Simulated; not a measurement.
Crystal: TlCl.

```
Tl Cl
1.0
     3.83400    0.00000    0.00000
     0.00000    3.83400    0.00000
     0.00000    0.00000    3.83400
Tl Cl
1 1
Direct
  0.00000 0.00000 0.00000
  0.50000 0.50000 0.50000
```

| Property | Result |
| --- | --- |
| Program | unnamed code |
| Task | relaxation of cell and atoms |
| Functional | PBEsol |
| Dispersion | D4 |
| Potentials or basis | all-electron LAPW, scalar-relativistic |
| Basis error allowed | 0.001 eV/atom |
| k mesh | 7 × 7 × 7 |
| Occupations | fermi-dirac, width 0.05 eV |
| Spin | no spin polarisation |

At the start: volume 28.18 Å³/atom.

Problem. Where does the relaxation end?

Solution. Over 6 steps the energy falls by 2.5 meV/atom and the volume is 27.81 Å³/atom (-1.3 %); space group Pm-3m (No. 221, to 0.05 Å).

Step by step:
```csv
step,energy change (eV),largest force (eV/Å),volume (Å³)
1,0.0000,0.0000,56.36
2,-0.0025,0.0000,55.20
3,-0.0046,0.0000,55.80
4,-0.0049,0.0000,55.65
5,-0.0049,0.0000,55.61
6,-0.0049,0.0000,55.61
```

Final structure:
```yaml
crystal:
  lattice:
    - [3.81702, 0.00000, 0.00000]
    - [0.00000, 3.81702, 0.00000]
    - [0.00000, 0.00000, 3.81702]
  atoms:
    - { symbol: Tl, position: [0.00000, 0.00000, 0.00000] }
    - { symbol: Cl, position: [0.50000, 0.50000, 0.50000] }
```

Time and hardware: the PBEsol+D4 cell relaxation behind this (2 atoms in its input) took 16 s (wall time) on one thread of Arm Neoverse V2, with a peak memory of 0.27 GiB. The command was `dft run input.yaml --threads 1 --pin off --max-ram 3072MiB --backend cpu --events-out ev --progress --plain --runs-dir out`. The host was shared with other jobs. The program was a development build.
